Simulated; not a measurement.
**Defects and dopants in LuNiBC**

Calculated with a plane-wave PAW code (scalar-relativistic, PAW set soft_2), not measured. The host crystal, relaxed (Kohn–Sham gap 0.00 eV):

Space group P4/nmm:1 (No. 129). a = 3.497 Å, b = 3.497 Å, c = 7.545 Å, α = 90.00°, β = 90.00°, γ = 90.00°
| atom | site | symmetry | x | y | z |
| --- | --- | --- | --- | --- | --- |
| B | 2c | 4mm | 0.5000 | 0.0000 | 0.6514 |
| C | 2c | 4mm | 0.0000 | 0.5000 | 0.1503 |
| Lu | 2c | 4mm | 0.0000 | 0.5000 | 0.8393 |
| Ni | 2b | -4m2 | 0.0000 | 0.0000 | 0.5000 |

Atoms are relaxed in small periodic supercells at the host's cell. Formation energies are those of the neutral defect, with atoms from and to the elements' standard states and no corrections; they are left out where an element with a U changes, an open 4f shell is known to end too high at times, atoms moved far or the cell holds a carrier in a band. Distances are those to the atoms of the nearest element, out to 1.25 times the shortest (mean and range); atoms of other elements can lie among them. They are left out where the atom moved off its site or the cell is too small to hold the shell. Moments under 0.05 μB aren't shown.

| defect | method | host atoms | formation energy (eV) | nearest element, host → defect (Å) | notes |
| --- | --- | --- | --- | --- | --- |
| C interstitial | PBE | 16 | – | – | b c d |
| Sr on a B site | PBE | 16 | – | 1 C: 1.50 → 2.12 | a b |
| Ba on a Ni site | PBE | 16 | 6.31 | 4 B: 2.09 → 2.59 (2.58 to 2.60) | c |

Notes: a, atoms kept the symmetry of the start, so a distorted state could lie lower; b, most atoms moved far, the host may distort by itself; c, one start alone; d, one start site alone, and another structure may lie lower.

Caveats: a metal with Cr, Mn, Fe, Co or Ni was run without spin, and may be magnetic; small cells.

Wall times, where recorded: PBE single point (3 runs, 16 atoms), 1.2 to 2.8 s each; PBE cell relaxation (3 runs, 8 atoms), 10 to 28 s each; PBE relaxation (3 runs, 16 to 17 atoms), 15 s to 3.6 min each. They ran on 8 threads of AMD EPYC 9R45 (Zen 5) or Arm Neoverse V2. Launch command: `dft run input.yaml --threads 8 --pin off --max-ram 14336MiB --backend cpu --events-out ev --progress --plain --runs-dir out`. This isn't a like-for-like benchmark. The machines were shared, and the program was a development build.
